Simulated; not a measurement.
## ZnSe (F-43m), two-dimensional strain map

Computed with DFT PBE, scalar-relativistic, plane waves, PAW. The runs took a 420 eV cutoff, a Γ-centred 8×8×8 mesh and Gaussian smearing (0.05 eV). No spin polarisation. Energies are free energies at this smearing, counted from the undisturbed cell; pressure is positive in compression.

Zero of the scan (relaxed at this level):

```yaml
crystal:
  lattice:
    - [0.00000, 2.86592, 2.86592]
    - [2.86592, 0.00000, 2.86592]
    - [2.86592, 2.86592, 0.00000]
  atoms:
    - { symbol: Zn, position: [0.00000, 0.00000, 0.00000] }
    - { symbol: Se, position: [0.75000, 0.75000, 0.75000] }
```

The cell is strained by p along both x and y and by q along z, fractional coordinates fixed. Points are written (p, q).

p was sampled at -0.080, -0.040, 0.000, 0.040, 0.080 and q at -0.080, -0.040, 0.000, 0.040, 0.080.

Where on the computed points is the energy highest, and how high?

At (-0.080, -0.080): 324.5 meV/atom.

Away from (0, 0), which computed point is lowest?

(0.000, 0.040): 8.9 meV/atom.

The map, in meV/atom:

```csv
p \ q,-0.080,-0.040,0.000,0.040,0.080
-0.080,324.5,217.5,143.8,100.2,83.4
-0.040,133.4,70.0,32.7,19.2,27.0
0.000,40.3,9.9,0.0,8.9,34.8
0.040,21.8,16.0,26.4,51.7,90.6
0.080,59.5,71.9,97.1,134.1,181.9
```

Timing: 25 of the runs behind this (PBE single point; inputs of 2 atoms) took 1.1 to 3 s of wall time each (median 2.1 s), on 2 threads of Arm Neoverse V2. Launch command: `dft run input.yaml --threads 2 --pin off --max-ram 5120MiB --backend cpu --events-out ev --progress --plain --runs-dir out`. The hosts were shared with other jobs. The program was a development build.
